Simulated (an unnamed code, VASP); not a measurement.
# Cross-check of Ga2O3 between VASP and the unnamed code

Aim: how closely do two programs agree when they are given the same cell, functional and k mesh? The structure shown is the end of the unnamed-code relaxation below.

Method: plane waves, with VASP 6.6.1 beside it; PBEsol, in the unnamed code.

### Step 1. The structure

It takes space group C2/m (No. 12, monoclinic). Conventional cell: a = 10.715 Å, b = 2.933 Å, c = 6.071 Å, α = 90.00°, β = 104.90°, γ = 90.00°. Ga has 6 O at 1.82 to 2.32 Å nearest. Ga has 6 O at 1.82 to 2.03 Å nearest. Nearest to O lie 5 Ga at 1.87 to 2.32 Å. Nearest to O lie 4 Ga at 1.87 to 2.03 Å. O has 3 Ga at 1.82 Å nearest. Farther neighbours and most contacts between anions are not listed.

### Step 2. The unnamed code: relaxation, PBEsol

The unnamed code runs on its PAW soft_1 files.

This run makes the geometry at which the two programs are then compared.

input.yaml

```yaml
crystal:
  lattice:
    - [6.1392892979, -1.5236694967, 0.0087492683]
    - [6.1392892979, 1.5236694967, 0.0087492683]
    - [-1.385251083, 0.0, 5.6423503886]
  atoms:
    - { symbol: Ga, position: [0.0904434181, 0.0904434181, 0.7952615527] }
    - { symbol: Ga, position: [0.9095565819, 0.9095565819, 0.2047384473] }
    - { symbol: Ga, position: [0.6587693461, 0.6587693461, 0.3144124888] }
    - { symbol: Ga, position: [0.3412306539, 0.3412306539, 0.6855875112] }
    - { symbol: O, position: [0.1652440964, 0.1652440964, 0.1094435873] }
    - { symbol: O, position: [0.8347559036, 0.8347559036, 0.8905564127] }
    - { symbol: O, position: [0.1732366784, 0.1732366784, 0.5627977591] }
    - { symbol: O, position: [0.8267633216, 0.8267633216, 0.4372022409] }
    - { symbol: O, position: [0.4962714698, 0.4962714698, 0.255963576] }
    - { symbol: O, position: [0.5037285302, 0.5037285302, 0.744036424] }
kpoints:
  mp_grid: { grid: [9, 9, 5] }
scf:
  occupations: { method: fermi_dirac, width: 0.02 }
hamiltonian:
  xc: pbesol
  pseudopotentials: { kind: paw, paw: { folder: soft_1 }, xc_functional: pbe }
basis:
  ecutwfc: 600
output:
  forces: true
  stress: true
relax:
  f_tol: 0.005
  max_steps: 70
  cell: { stress_tol: 0.02, p_target: 20 }
```

On the command line:

```bash
$ dft run input.yaml --threads 4 --pin off --max-ram 10240MiB --backend cpu --events-out ev --progress --plain --runs-dir out
```

Numbers of over 12 decimals in the logs are rounded to 6 here.

Output:

```text
basis.fft_grid_basis auto: the FFT boxes are laid along the combinations [[1, -1, 0], [0, 1, 0], [0, 0, 1]] of the cell's own vectors, 3.047, 6.326 and 5.810 Å long. The dense box has 25×54×48 points. Along the cell's own vectors, as sized, it would have 54×54×48, 2.16 times as many. Of the 4 symmetry operations that the crystal satisfies within crystal.symmetry.tolerance (time reversal apart; of a slab, those that k [...]
Engine: dft, aarch64-unknown-linux-gnu
Pseudopotentials: kind: paw
Pseudopotential: Ga, paw, valence charge 13, recommended cutoff 420 eV (normal), soft_1/Ga.paw
Pseudopotential: O, paw, valence charge 6, recommended cutoff 420 eV (normal), soft_1/O.paw
Functional definition: PBEsol
  exchange = pbesol_x
  correlation = pbesol_c
Crystal: 10 atoms, lattice volume = 105.597 Å³
Basis set: ecut = 600 eV, 3503 PW (Γ), FFT grids on a1−a2, a2, a3, exchange–correlation on 50×108×96 points (8 copies of the dense FFT grid, shifted against one another)
Bands: 54, of which v1, the nominal top of the filled ones, is band 44 counted from 1 (43 counted from 0)
Symmetry: 4 space group operations
Space group: C2/m (ITA 12), of the structure as read, at distance tolerance 4.7e-5 Å
k-points: 115 of 405
Non-local potential: Ga, projectors of the file, l = 0: 2, l = 1: 2, l = 2: 3, l = 3: 1
Non-local potential: O, projectors of the file, l = 0: 2, l = 1: 2, l = 2: 1
PAW form: soft (Blöchl's): semilocal exchange-correlation on the pseudo side does not see the compensation charge
PAW frozen core: Ga, regenerated for the run's functional, and the local potential with it (the file was generated under x = pbe(κ = 0.804, μ = 0.219515), c = pbe(β = 0.066725))
PAW frozen core: O, regenerated for the run's functional, and the local potential with it (the file was generated under x = pbe(κ = 0.804, μ = 0.219515), c = pbe(β = 0.066725))
PAW one-centre angular grid: Ga, 590 points (default); XC on 64 Gauss nodes
PAW one-centre angular grid: O, 110 points (default); XC on 64 Gauss nodes
Initial density: superposition of atomic densities (chi_scale 0.1, normalization cell, long waves kept (reshape's long-wave potential 0.04 eV rms))
Initial wavefunctions: pseudopotential atomic-orbital guess
Functional: x = pbesol(κ = 0.804, μ = 0.123457), c = pbesol(β = 0.046)
SCF iter   1: F=—  HF=-18344.137345 eV  |F-HF|=—  |Δ(HF+E_count)|=         —  Δρ=1.17e-1  dr2=6.52e0  ethr=3.10e-3  ⟨swp⟩=5.7  Hψ=21191  notcnv=0  defer=4
preconditioner: auto → Resta (q_TF=auto, 2.647 Å⁻¹)  ε∞=4.3  [insulator: Δε(μ)=2.647 eV  Ē_g=18.695 eV  σ=0.020 eV  W_gap=1.00  n_scr=34 (ndim 8)  ℏωp=33.9 eV  f_vac=0.000  D(μ)=0.00/eV (n_scr^D=0)  ε∞_Penn≈4.3]
SCF iter   2: F=—  HF=-18342.499651 eV  |F-HF|=—  |Δ(HF+E_count)|=    1.64e0  Δρ=5.32e-2  dr2=1.40e0  ethr=3.10e-3  ⟨swp⟩=2.0  Hψ=12326  notcnv=0  defer=439
SCF iter   3: F=—  HF=-18341.962525 eV  |F-HF|=—  |Δ(HF+E_count)|=   5.37e-1  Δρ=1.49e-2  dr2=1.76e-1  ethr=1.59e-3  ⟨swp⟩=2.0  Hψ=10852  notcnv=0  defer=439
SCF iter   4: F=—  HF=-18341.881819 eV  |F-HF|=—  |Δ(HF+E_count)|=   8.07e-2  Δρ=4.71e-3  dr2=1.82e-2  ethr=2.00e-4  ⟨swp⟩=2.1  Hψ=10858  notcnv=0  defer=439
SCF iter   5: F=—  HF=-18341.895669 eV  |F-HF|=—  |Δ(HF+E_count)|=   1.38e-2  Δρ=2.81e-3  dr2=5.15e-3  ethr=2.07e-5  ⟨swp⟩=2.0  Hψ=11449  notcnv=0  defer=439
SCF iter   6: F=—  HF=-18341.897036 eV  |F-HF|=—  |Δ(HF+E_count)|=   1.37e-3  Δρ=4.25e-4  dr2=1.57e-4  ethr=5.85e-6  ⟨swp⟩=2.0  Hψ=11007  notcnv=0  defer=439
SCF iter   7: F=—  HF=-18341.897208 eV  |F-HF|=—  |Δ(HF+E_count)|=   1.72e-4  Δρ=2.86e-4  dr2=6.69e-5  ethr=1.78e-7  ⟨swp⟩=2.0  Hψ=10855  notcnv=0  defer=439
SCF iter   8: F=—  HF=-18341.897199 eV  |F-HF|=—  |Δ(HF+E_count)|=   9.30e-6  Δρ=8.36e-5  dr2=4.89e-6  ethr=7.60e-8  ⟨swp⟩=2.0  Hψ=10912  notcnv=0  defer=439
SCF iter   9: F=—  HF=-18341.897200 eV  |F-HF|=—  |Δ(HF+E_count)|=   7.42e-7  Δρ=1.74e-5  dr2=2.75e-7  ethr=5.56e-9  ⟨swp⟩=2.0  Hψ=10260  notcnv=0  defer=439
SCF iter  10: F=-18341.897200 eV  HF=-18341.897200 eV  |F-HF|=3.32e-8  |Δ(HF+E_count)|=   2.00e-7  Δρ=6.05e-6  dr2=2.85e-8  ethr=1.14e-10  ⟨swp⟩=4.0  Hψ=21759  notcnv=0
SCF 1 converged in 10 iterations: F = -18341.897200 eV  dr2 = 2.85e-8
  greatest PAW one-centre occupation: 0.998 electrons in one spin orbital (limit 2), on the Ga atom at site 3 (counted from 0), in its partial waves of l = 2
[...]
SCF iter   6: F=-18340.998423 eV  HF=-18340.998424 eV  |F-HF|=4.61e-7  |Δ(HF+E_count)|=   3.52e-7  Δρ=2.08e-5  dr2=3.11e-7  ethr=1.14e-9  ⟨swp⟩=6.0  Hψ=31157  notcnv=0
SCF 10 converged in 6 iterations: F = -18340.998423 eV  dr2 = 3.11e-7
relax step  10: F+E_penalty+E_count = -18340.99842338 eV  Δ(F+E_penalty+E_count) = -5.255e-2 eV  max|allowed force component| = 3.042e-2 eV/Å  Δτ_max = 0.0193 Å  P = +19.834 GPa  Ω = 92.242 Å³  energy of the carried Pulay correction = +1.276e-3 eV  (6 SCF iters, dr2 threshold 1.00e-6 eV, accepted)
[...]
relax step  11: F+E_penalty+E_count = -18340.99263456 eV  Δ(F+E_penalty+E_count) = +5.789e-3 eV  max|allowed force component| = 5.171e-3 eV/Å  Δτ_max = 0.0054 Å  P = +20.011 GPa  Ω = 92.194 Å³  energy of the carried Pulay correction = +1.280e-3 eV  (5 SCF iters, dr2 threshold 3.14e-7 eV, accepted)
[...]
relax step  12: F+E_penalty+E_count = -18340.99311906 eV  Δ(F+E_penalty+E_count) = -4.845e-4 eV  max|allowed force component| = 4.153e-4 eV/Å  Δτ_max = 0.0007 Å  P = +19.998 GPa  Ω = 92.197 Å³  energy of the carried Pulay correction = +1.280e-3 eV  (5 SCF iters, dr2 threshold 5.27e-9 eV, accepted)
[...]
relax step  13: F+E_penalty+E_count = -18340.99220286 eV  Δ(F+E_penalty+E_count) = +9.162e-4 eV  max|allowed force component| = 6.303e-4 eV/Å  Δτ_max = 0.0000 Å  P = +20.002 GPa  Ω = 92.197 Å³  stress off target by 4.69e-3 GPa  SCF on the basis re-selected at this cell (its energy is not comparable with the rows above)  (7 SCF iters)
basis re-selected at this cell: Δ(F+E_penalty+E_count) = +9.162e-4 eV, ΔP = +0.003 GPa vs the last step (what re-selecting the basis moved, of the pressure what is left beyond the Pulay correction that the steps carried, after the strain that the cell walked since its last selection, with what the two solves' SCF thresholds leave and, on support functions, any second-order correction that the steps lacked; it is no measure of the basis error at this ecutwfc). The dense FFT grid was sized anew with the basis: this SCF ran on 24×45×50 points, the steps before it on 25×54×48, so part of this shift can come from that change (see relax.cell in the input reference). [rest of the remark cut]
SCF converged after 7 iterations
Free energy (F): -18340.992203 eV
Harris-Foulkes:  -18340.992203 eV  (|F-HF|=3.64e-12)
Internal energy: -18340.992203 eV  (E = F + TS)
E sigma→0 (E₀):  -18340.992203 eV
Fermi energy:    11.509846 eV
--- Per-component energies (eV) ---
  E_band       = 53.292741
  E_kinetic    = 1476.124828
  E_local      = -6360.073707  (includes V_loc(G=0)·N_el)
  E_nonlocal   = -22.003981
  E_hartree    = 3846.661002
  E_xc         = -675.374243
  E_vxc        = -770.032154  (∫ρ·V_xc dr)
  E_paw        = -8794.823170  (= ΣΔE_a)
  E_vpaw       = -1964.045373  (= ΣTr[D̂ρ^β])
  E_aug_tail   = 0.001099  (compensation charges beyond the density's cutoff)
  E_ewald      = -7815.167674
  E_core_change = 3.663644  (= ΣΔE_core)
  E_smearing   = -0.000000  (= −TS)
  E_closure    = 0.000000  (closes the sum)
  Σ components = -18340.992203   (vs F -18340.992203, Δ=0.00e0)
--- Forces (eV/Å), atoms counted from 1 ---
  atom   1  Ga     0.00004679     0.00000000     0.00001906
  atom   2  Ga    -0.00004679    -0.00000000    -0.00001906
  atom   3  Ga    -0.00044888     0.00000000     0.00014257
  atom   4  Ga     0.00044888    -0.00000000    -0.00014257
  atom   5  O      0.00004268    -0.00000000    -0.00000672
  atom   6  O     -0.00004268     0.00000000     0.00000672
  atom   7  O     -0.00063025     0.00000000     0.00028503
  atom   8  O      0.00063025    -0.00000000    -0.00028503
  atom   9  O     -0.00008427     0.00000000    -0.00017319
  atom  10  O      0.00008427    -0.00000000     0.00017319
  max |Σ_I F_I| component: 1.08e-19 eV/Å
--- Stress (GPa, compression-positive) ---
       20.000315       0.000000       0.001069
        0.000000      20.004686      -0.000000
        0.001069      -0.000000      20.000499
  P = ⅓ Tr σ = 20.0018 GPa (200.018 kbar)
--- Relaxed structure (12 steps of the walk, 11 accepted, 1 SCFs on fresh bases) ---
  F+E_penalty+E_count = -18340.99220286 eV   max|allowed force component| = 6.303e-4 eV/Å   (the final SCF, on the basis selected at the relaxed cell)
  cell:  # Å, volume = 92.1974 Å³
    - [5.354604, -1.466683, -0.170417]
    - [5.354604, 1.466683, -0.170417]
    - [-1.373248, 6.021400757745708e-17, 5.913530]
  atoms:
    - { symbol: Ga, position: [0.126705, 0.126705, 0.827183] }
    - { symbol: Ga, position: [0.873295, 0.873295, 0.172817] }
    - { symbol: Ga, position: [0.650933, 0.650933, 0.329372] }
    - { symbol: Ga, position: [0.349067, 0.349067, 0.670628] }
    - { symbol: O, position: [0.201983, 0.201983, 0.140786] }
    - { symbol: O, position: [0.798017, 0.798017, 0.859214] }
    - { symbol: O, position: [0.155188, 0.155188, 0.535600] }
    - { symbol: O, position: [0.844812, 0.844812, 0.464400] }
    - { symbol: O, position: [0.477159, 0.477159, 0.202685] }
    - { symbol: O, position: [0.522841, 0.522841, 0.797315] }
```

Together with a second run for the bands (not shown), it took 3.1 min on 4 threads of Arm Neoverse V2, shared host.

### Step 3. VASP: single point, PBEsol

The same cell, functional, mesh and smearing now go to VASP, with its own data sets.

Lines of VASP's logs that name or quote its potential files are left out.

INCAR

```
SYSTEM = Ga2O3
PREC = Accurate
ENCUT = 600
EDIFF = 1E-06
NELM = 120
ISMEAR = -1
SIGMA = 0.02
LREAL = .FALSE.
ALGO = Normal
GGA = PS
NBANDS = 54
LORBIT = 11
LWAVE = .FALSE.
LCHARG = .FALSE.
ISIF = 2
LASPH = .TRUE.
GGA_COMPAT = .FALSE.
EFERMI = MIDGAP
KPAR = 2
```

POSCAR

```
Ga2O3
1.0
    5.3546040711     -1.4666828603     -0.1704174074
    5.3546040711      1.4666828603     -0.1704174074
   -1.3732476947      0.0000000000      5.9135301707
Ga O
4 6
Direct
    0.1267045322      0.1267045322      0.8271825456
    0.8732954678      0.8732954678      0.1728174544
    0.6509332406      0.6509332406      0.3293718314
    0.3490667594      0.3490667594      0.6706281686
    0.2019828236      0.2019828236      0.1407858303
    0.7980171764      0.7980171764      0.8592141697
    0.1551882747      0.1551882747      0.5356000783
    0.8448117253      0.8448117253      0.4643999217
    0.4771594642      0.4771594642      0.2026854711
    0.5228405358      0.5228405358      0.7973145289
```

KPOINTS

```
Automatic mesh
0
Gamma
9 9 5
0 0 0
```

The projector-augmented-wave data sets are Ga_d and O (PBE family, release 64).

On the command line:

```bash
$ mpirun -np 2 vasp_std
```

Output:

```text
[banner, memory and clock lines left out]
running    2 mpi-ranks, on    1 nodes
 distrk:  each k-point on    1 cores,    2 groups
 distr:  one band on    1 cores,    1 groups

 POSCAR found type information on POSCAR GaO
 POSCAR found :  2 types and      10 ions
|                                                                             |
|               ----> ADVICE to this user running VASP <----                  |
|                                                                             |
|     You enforced a specific xc type in the INCAR file but a different       |
|     [... a line on the potential file left out ...]
|     I HOPE YOU KNOW WHAT YOU ARE DOING!                                     |
|                                                                             |

 LDA part: xc-table for (Slater+PW92), standard interpolation
 POSCAR, INCAR and KPOINTS ok, starting setup
 FFT: planning ... GRIDC
 FFT: planning ... GRID_SOFT
 FFT: planning ... GRID
 WAVECAR not read
 entering main loop
       N       E                     dE             d eps       ncg     rms          rms(c)
DAV:   1     0.128118553843E+04    0.12812E+04   -0.43384E+04 14970   0.338E+03
DAV:   2     0.218231944046E+03   -0.10630E+04   -0.10020E+04 12556   0.881E+02
DAV:   3    -0.485539539958E+02   -0.26679E+03   -0.25911E+03 14350   0.283E+02
DAV:   4    -0.701201117925E+02   -0.21566E+02   -0.21337E+02 15106   0.865E+01
DAV:   5    -0.709490165532E+02   -0.82890E+00   -0.82706E+00 16688   0.173E+01    0.162E+01
DAV:   6    -0.629411139603E+02    0.80079E+01   -0.25310E+01 23186   0.651E+01    0.446E+00
DAV:   7    -0.630594889463E+02   -0.11837E+00   -0.34207E+00 13720   0.976E+00    0.327E+00
DAV:   8    -0.629891091226E+02    0.70380E-01   -0.44241E-01 18956   0.618E+00    0.996E-01
DAV:   9    -0.629625334431E+02    0.26576E-01   -0.90393E-02 20422   0.395E+00    0.306E-01
DAV:  10    -0.629625850115E+02   -0.51568E-04   -0.22313E-02 18010   0.115E+00    0.124E-01
DAV:  11    -0.629626329790E+02   -0.47968E-04   -0.26444E-03 17126   0.773E-01    0.453E-02
DAV:  12    -0.629627017729E+02   -0.68794E-04   -0.52055E-04 15822   0.210E-01    0.164E-02
DAV:  13    -0.629627032566E+02   -0.14837E-05   -0.54876E-05 15862   0.115E-01    0.506E-03
DAV:  14    -0.629627041271E+02   -0.87047E-06   -0.17908E-05 16924   0.791E-02    0.437E-03
DAV:  15    -0.629627042874E+02   -0.16030E-06   -0.45624E-06 11688   0.246E-02
   1 F= -.62962704E+02 E0= -.62962704E+02  d E =0.000000E+00
```

(Continued in part 2 of 2.)

[Lines on the potential files, build, host, timing and source positions are cut from VASP's logs without a mark.]

[Logs are printed without paths, hosts, clocks, repeated set-up lines and the standing remarks that a program may print on its own settings, such as how far it seeks lower states.]

[Hosts, paths, dates, database ids (printed as entryN), source tags and the programs' standing remarks are cut or masked in the printed files.]

[VASP runs that did not converge can be left out without a line of their own.]
